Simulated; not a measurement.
## CaAl₂SiO₆ — O-17 NMR of the central transition

Cell: a computed structure from the Materials Project (it need not be an observed phase).

Space group Cc (No. 9); a = 9.7516, b = 8.7187, c = 5.3247 Å, β = 106.03°.

| site | Wyckoff | site symmetry | x | y | z |
| --- | --- | --- | --- | --- | --- |
| Ca | 4a | 1 | 0.4900 | 0.1866 | 0.2409 |
| Al3 | 4a | 1 | 0.2888 | 0.9017 | 0.2085 |
| Al5 | 4a | 1 | 0.5008 | 0.5903 | 0.2613 |
| Si | 4a | 1 | 0.7147 | 0.9041 | 0.2837 |
| O9 | 4a | 1 | 0.0985 | 0.9266 | 0.1229 |
| O10 | 4a | 1 | 0.3658 | 0.7237 | 0.3201 |
| O11 | 4a | 1 | 0.3646 | 0.9748 | 0.9724 |
| O12 | 4a | 1 | 0.8895 | 0.9104 | 0.3750 |
| O13 | 4a | 1 | 0.6327 | 0.7431 | 0.2025 |
| O14 | 4a | 1 | 0.6546 | 0.9886 | 0.5130 |

One atom of each set is listed; the run and its k-mesh use a cell of 20 atoms with edges of 6.54, 6.54, 5.32 Å.

The numbers come from a DFT calculation (PBE, plane waves and PAW (field gradients read without the response of the frozen cores, which leaves them typically 4 to 6 % off), scalar-relativistic, 420 eV cutoff, Γ-centred 4×4×5 k-points, Fermi–Dirac smearing 0.02 eV).

O-17 has I = 5/2 and Q = -25.58 mb (Pyykkö 2018); at 9.4 T its Larmor frequency is ν₀ = 54.3 MHz. Only the quadrupole interaction is simulated: positions count from each site's isotropic chemical shift, and shift anisotropy, dipolar and J coupling are left out, though they dominate static lines narrower than about 10 kHz.

Task: What does the O-17 spectrum (static powder) show for each site?

Result: 

```
site                                                                      first shell  C_Q (MHz)     η  P_Q (MHz)  δ_QIS (ppm)  breadth (kHz)
  O9                                         3 Al at 1.80–1.97 Å; also 1 Ca at 2.50 Å       2.50  0.44       2.57        -13.5           5.00
 O10             2 Al at 1.76–1.85 Å, angle 139°; also 1 Ca at 2.37 Å, 1 Si at 3.04 Å      -2.98  0.25       3.01        -18.5           6.25
 O11                        2 Al at 1.74–1.76 Å, angle 129°; also 2 Ca at 2.41–2.45 Å      -1.30  0.77       1.43        -4.15           1.67
 O12                         1 Si at 1.64 Å, 2 Al at 2.04–2.09 Å; also 1 Ca at 2.38 Å      -3.70  0.54       3.87        -30.5           11.7
 O13  1 Si at 1.61 Å, 1 Al at 1.94 Å, angle 149°; also 1 Ca at 2.54 Å, 1 Al at 2.98 Å      -4.68  0.24       4.72        -45.4           15.3
 O14        2 Si at 1.66–1.68 Å, angle 140°; also 2 Ca at 2.52–2.73 Å, 1 Al at 3.34 Å      -5.70  0.15       5.73        -66.8           21.2
```

δ_QIS = −(ν_Q²/30ν₀²)[I(I+1) − 3/4](1 + η²/3) × 10⁶ ppm with ν_Q = 3|C_Q|/[2I(2I−1)]; it falls as 1/B₀² in ppm, and the breadth as 1/B₀ in kHz.

At O13 and O14 V_zz runs parallel to the line that joins its two neighbours (within 10°) in each case. At O9 V_zz stands upright on the plane through its three neighbours (within 11°). At O12 V_zz points along its shortest bond, to Si (within 12°).

The run took 52 s of wall time (52 s of CPU time) and 0.67 GiB at its peak, on 1 thread of Intel Xeon Platinum 8259CL CPU @ 2.50GHz (Skylake/Cascade Lake) (x86_64; 4 cores open to the job, memory cap 2.5 GiB, no GPU), a shared host with a load of 0.5 a core.
